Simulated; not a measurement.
## Run, Cs2PbCl6

input.yaml

```yaml
crystal:
  lattice:
    - [0.0, 5.245917, 5.245917]
    - [5.245917, 0.0, 5.245917]
    - [5.245917, 5.245917, 0.0]
  atoms:
    - { symbol: Pb, position: [0.0, 0.0, 0.0] }
    - { symbol: Cs, position: [0.25, 0.25, 0.25] }
    - { symbol: Cs, position: [0.75, 0.75, 0.75] }
    - { symbol: Cl, position: [0.76, 0.24, 0.24] }
    - { symbol: Cl, position: [0.24, 0.76, 0.24] }
    - { symbol: Cl, position: [0.24, 0.76, 0.76] }
    - { symbol: Cl, position: [0.76, 0.24, 0.76] }
    - { symbol: Cl, position: [0.24, 0.24, 0.76] }
    - { symbol: Cl, position: [0.76, 0.76, 0.24] }
  symmetry: { tolerance: 0.0003 }
kpoints:
  mp_grid: { grid: [4, 4, 4], shift: [0, 0, 0] }
  band_path:
    path:
      - [0.0, 0.0, 0.0]
      - [0.5, 0.0, 0.5]
      - [0.625, 0.25, 0.625]
      - [0.375, 0.375, 0.75]
      - [0.0, 0.0, 0.0]
      - [0.5, 0.5, 0.5]
      - [0.5, 0.25, 0.75]
      - [0.5, 0.0, 0.5]
    npoints: 8
magnetization:
  spin_polarized: false
scf:
  occupations: { method: fermi_dirac, width: 0.1324 }
  lower_state_search: "off"
  max_iter: 200
hamiltonian:
  pseudopotentials: { kind: paw }
  xc: pbesol
basis:
  ecutwfc: 420
  fft_grid_basis: typed
output:
  forces: true
  stress: true
  eigenvalues: true
  bader: true
  populations: true
  elf: true
  write_potential: true
  volumetric_format: npy
  dos:
    e_range: [-12, 8]
    de: 0.05
    projected: { site_lists: { Cl: [Cl], Cs: [Cs], Pb: [Pb] } }
checkpoint:
  read: saved_state
```

The saved state is an earlier solution for the same cell, perhaps on another mesh. 

Output (shortened):

```
band count auto-derived: 47 (N_el = 74.0; filled up to band 37; 46 by the electrons, moments and atoms)
Pseudopotentials: kind: paw
Pseudopotential: Pb, paw, valence charge 14, recommended cutoff 420 eV (normal), Pb.paw
Pseudopotential: Cs, paw, valence charge 9, recommended cutoff 420 eV (normal), Cs.paw
Pseudopotential: Cl, paw, valence charge 7, recommended cutoff 420 eV (normal), Cl.paw
Functional definition: PBEsol
  exchange = pbesol_x
  correlation = pbesol_c
Crystal: 9 atoms, lattice volume = 288.732 Å³
Basis set: ecut = 420 eV, 5673 PW (Γ), exchange–correlation on 100×100×100 points (8 copies of the dense FFT grid, shifted against one another)
Bands: 47, of which v1, the nominal top of the filled ones, is band 37 counted from 1 (36 counted from 0)
Symmetry: 48 space group operations
Space group: Fm-3m (ITA 225), of the structure as read, at distance tolerance 2.0e-3 Å
k-points: 8 of 64
Initial density: read from a saved state, or passed on in memory by an earlier SCF of this step, an earlier step, the calling program or the single point that the run made first
Functional: x = pbesol(κ = 0.804, μ = 0.1235), c = pbesol(β = 0.046)
SCF iter   1: F=—  Δρ=2.34e-4  dr2=1.48e-4
SCF iter   2: F=—  Δρ=1.16e-4  dr2=3.94e-5
SCF iter   3: F=—  Δρ=3.12e-5  dr2=5.27e-6
SCF iter   4: F=—  Δρ=8.25e-6  dr2=3.38e-7
SCF iter   5: F=-29303.5246 eV  Δρ=2.41e-6  dr2=1.92e-8
Free energy (F): -29303.5246 eV
Harris-Foulkes:  -29303.5246 eV  (|F-HF|=7.02e-8)
Internal energy: -29303.5225 eV  (E = F + TS)
E sigma→0 (E₀):  -29303.5236 eV
Entropy (-TS):   -0.0021 eV (-0.230 meV/atom)
Fermi energy:    3.0336 eV
--- Per-component energies (eV) ---
  E_band       = -350.0423
  E_kinetic    = 1540.5087
  E_local      = -3902.0058  (includes V_loc(G=0)·N_el)
  E_nonlocal   = 592.4953
  E_hartree    = 1452.7222
  E_xc         = -1196.4043
  E_vxc        = -1108.7671  (∫ρ·V_xc dr)
  E_paw        = -24082.9934  (= ΣΔE_a)
  E_vpaw       = -377.7212  (= ΣTr[D̂ρ^β])
  E_aug_tail   = 0.0006  (compensation charges beyond the density's cutoff)
  E_ewald      = -3708.6668
  E_core_change = 0.8210  (= ΣΔE_core)
  E_smearing   = -0.0021  (= −TS)
--- Forces (eV/Å), atoms counted from 1 ---
  atom   1  Pb     0.0000     0.0000     0.0000
  atom   2  Cs     0.0000     0.0000     0.0000
  atom   3  Cs     0.0000     0.0000     0.0000
  atom   4  Cl     0.2315     0.0000     0.0000
  atom   5  Cl     0.0000     0.2315     0.0000
  atom   6  Cl    -0.2315     0.0000     0.0000
  atom   7  Cl     0.0000    -0.2315     0.0000
  atom   8  Cl     0.0000     0.0000     0.2315
  atom   9  Cl     0.0000     0.0000    -0.2315
--- Stress (GPa, compression-positive) ---
        0.4237       0.0000       0.0000
        0.0000       0.4237       0.0000
        0.0000       0.0000       0.4237
  P = ⅓ Tr σ = 0.4237 GPa (4.237 kbar)
--- Löwdin populations: 9 sites ---
  site symbol       q [e]
     0     Pb     12.9672
     1     Cs      8.2192
     2     Cs      8.2192
     3     Cl      7.3789
     4     Cl      7.3789
     5     Cl      7.3789
     6     Cl      7.3789
     7     Cl      7.3789
     8     Cl      7.3789
  spilling = 0.0043 (of n_electrons = 74.0000)
--- Bader charges: 9 sites ---
  site symbol  charge [e]  shift [e]
     0     Pb      1.6175     0.0007
     1     Cs      0.8686     0.0000
     2     Cs      0.8686     0.0000
     3     Cl     -0.5591     0.0001
     4     Cl     -0.5591     0.0001
     5     Cl     -0.5591     0.0001
     6     Cl     -0.5591     0.0001
     7     Cl     -0.5591     0.0001
     8     Cl     -0.5591     0.0001
```

Total energies depend on the potentials used, so only differences within one code and one set of settings carry meaning.

Origin: a database entry at a rescaled volume.

The run behind this (9 atoms in its input) needed 72 s of wall time on one thread (processor not recorded). The program was a development build.
